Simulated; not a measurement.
HgSe, DFT, PBE, PAW with the program's default frozen-core files, scalar-relativistic, run on 1 thread of Intel(R) Xeon(R) 6975P-C (Granite Rapids) on a shared host.

The cell is COD entry 1538962, as deposited and not checked against the literature; nothing was relaxed. The listed cell was then made from it by scaling, straining or moving an atom.

Command: `dft run input.yaml --threads 1 --pin off --max-ram 3072MiB --backend cpu --events-out ev --progress --plain --runs-dir out`

```yaml
crystal:
  lattice:
    - [0.0, 2.94492, 3.036]
    - [2.94492, 0.0, 3.036]
    - [2.94492, 2.94492, 0.0]
  atoms:
    - { symbol: Hg, position: [0.0, 0.0, 0.0] }
    - { symbol: Se, position: [0.75, 0.75, 0.75] }
kpoints:
  mp_grid: { grid: [8, 8, 8] }
scf:
  occupations: { method: fermi_dirac, width: 0.01 }
hamiltonian:
  xc: pbe
  pseudopotentials: { kind: paw }
output:
  forces: true
  stress: true
  eigenvalues: true
  efg: { contact_densities: true }
```

Problem. How large is the problem that the program sets up?

Solution. 59 irreducible k-points, 1007 plane waves at Γ, 22 bands.

Problem. Estimate the wall time and the peak memory.

Solution. 4 s of wall time for 6 SCF iterations, with a peak of 0.46 GiB. Times on shared machines scatter by tens of per cent.

Problem. And the same cell and mesh by all-electron PAW (datasets made for this crystal), asked for forces, stress, eigenvalues, efg, on the same hardware?

Solution. 8.8 s, peak memory 0.63 GiB.
